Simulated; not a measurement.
Runs of the program on BaH2. It takes space group P6_3/mmc (No. 194, hexagonal). Conventional cell: a = 4.462 Å, b = 4.462 Å, c = 6.055 Å, α = 90.00°, β = 90.00°, γ = 120.00°. Around Ba (site symmetry -6m2) lie 3 H at 2.58 Å. H (site symmetry -3m) has 6 Ba at 2.99 Å and 8 H at 2.99 to 3.03 Å as nearest neighbours. H (site symmetry -6m2) has 3 Ba at 2.58 Å as nearest neighbours. The cell comes from a database or a generator and needn't be the stable form of this composition.

```csv
task,level,spin,cell,k mesh,points for each segment of the path,gap on the mesh (eV),pressure (GPa),relaxed volume (Å³/atom)
band structure,LDA,"SOC, no magnetisation",as given,5 × 5 × 4,14,(d),-3.5,-
band structure,PBEsol,off,as given,7 × 7 × 5,14,1.78,-2.3,-
band structure,PBEsol,"SOC, no magnetisation",as given,5 × 5 × 4,14,1.79,-2.3,-
band structure,PBE,"SOC, no magnetisation",as given,5 × 5 × 4,14,2.00,-0.6,-
band structure,RPBE,off,as given,7 × 7 × 5,14,2.15,1.0,-
relaxation of cell and atoms,LDA,off,relaxed,7 × 7 × 5,-,1.92,0.0,(a)
relaxation of cell and atoms,RPBE,off,relaxed,7 × 7 × 5,-,2.06,0.0,(b)
relaxation of cell and atoms,PBEsol,off,relaxed,7 × 7 × 5,-,(c),0.0,16.08
band structure,LDA,off,as given,7 × 7 × 5,14,1.68,-3.5,-
```

Alike in all rows: potentials or basis built-in PAW; cutoff (eV) 420; smearing fermi-dirac 0.05 eV.

Estimate the missing entries.

(a) 15.51; (b) 18.13; (c) 1.94; (d) 1.69.

Caveats: the PAW data sets come from PBE, with cores solved anew for the run's functional, which leaves a small shift of forces and pressure (some runs); the k mesh misses the band edges, so the gap on the mesh is wider than the one along the path (some runs); spin-orbit coupling is left out, which moves the levels of the heavy elements (some runs); odd divisions of the mesh miss points on the zone boundary, where band edges often lie, so the gap on the mesh can be too wide (some runs); the plane-wave basis is chosen anew once the cell has moved, so the energies of steps on either side of that aren't comparable (some runs).

A k mesh can miss the band edges, and rows without SOC leave out spin-orbit coupling on Ba.

Cost: 9 timed runs behind this (inputs of 6 atoms) needed 1.7 to 21 s of wall time each (median 2.5 s), on 2 threads of AMD EPYC 9R45 (Zen 5). Of these: LDA band structure, 1.7 s; RPBE band structure, 1.8 s; PBEsol cell relaxation, 2.4 s; RPBE cell relaxation, 3.1 s; LDA band structure with spin-orbit coupling, 20 s; PBEsol band structure with spin-orbit coupling, 21 s. Launch command: `dft run input.yaml --threads 2 --pin off --max-ram 5632MiB --backend cpu --events-out ev --progress --plain --runs-dir out`. Each time covers all that its run computed. The hosts were shared, and the program was a development build.
